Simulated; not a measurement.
## GaP: Ti on a Ga site

These are results of DFT PBEsol, scalar-relativistic, plane waves, PAW, not measurements. Run with 420 eV cutoff, 2×2×2 k-mesh, shifted by half a step, Gaussian smearing of 0.01 eV, collinear spin.

Host crystal, relaxed:

```
Ga P
1.0
     0.00000    2.71922    2.71922
     2.71922    0.00000    2.71922
     2.71922    2.71922    0.00000
Ga P
1 1
Direct
  0.00000 0.00000 0.00000
  0.75000 0.75000 0.75000
```

Supercell of 32 atoms, rows in host cell vectors: 1 -3 1; -3 1 1; 1 1 -3. Atoms relax at the host's cell from a start displaced at random by 0.06 Å near the defect, so other minima may exist. The cell is small, so energies carry finite-size errors of tenths of an eV. The host's Kohn–Sham gap is 1.45 eV. Atoms are taken from and returned to the elements' standard states. Charged cells are corrected for image charges with the computed static dielectric tensor (mean 12.6) and aligned with the host's potential at far atoms (alignment terms reach 0.07 eV; the program doubts the alignment in some charges, where it is up to 0.07 eV). No band-filling term is added, and the Fermi level counts from the host's valence band top.

Starting moments were lost in some runs.

Defect: Ti on a Ga site at (0.000, 0.000, 0.000) of the host cell.

Question: What is the formation energy of the neutral defect?

Answer: 0.70 eV.

Question: Does the neutral defect carry a moment, and how do its surroundings relax?

Answer: It changes the cell's moment by 1.00 μB. The nearest neighbours before are 4 P at 2.35 Å; after relaxation the atoms near the site are 4 P at 2.39 Å; the largest move is 0.04 Å.

Question: Charges +1, 0, -1 were computed. Which is stable where in the gap?

Answer: Among the charges computed the stable one is +1 at the valence band top, changing to 0 at 0.44 eV, changing to -1 at 1.21 eV. In charge 0 the cell has partly filled bands: a level of the defect may be part filled, the carrier may sit in the host's bands, or levels may cross between the k points, so transitions that involve it are doubtful. Levels between neighbouring charges: (+1/0) 0.44 eV, (0/-1) 1.21 eV.

Cost: 4 runs of about 50 core-minutes in all, on Intel Xeon Processor @ 2.70GHz (shared hosts).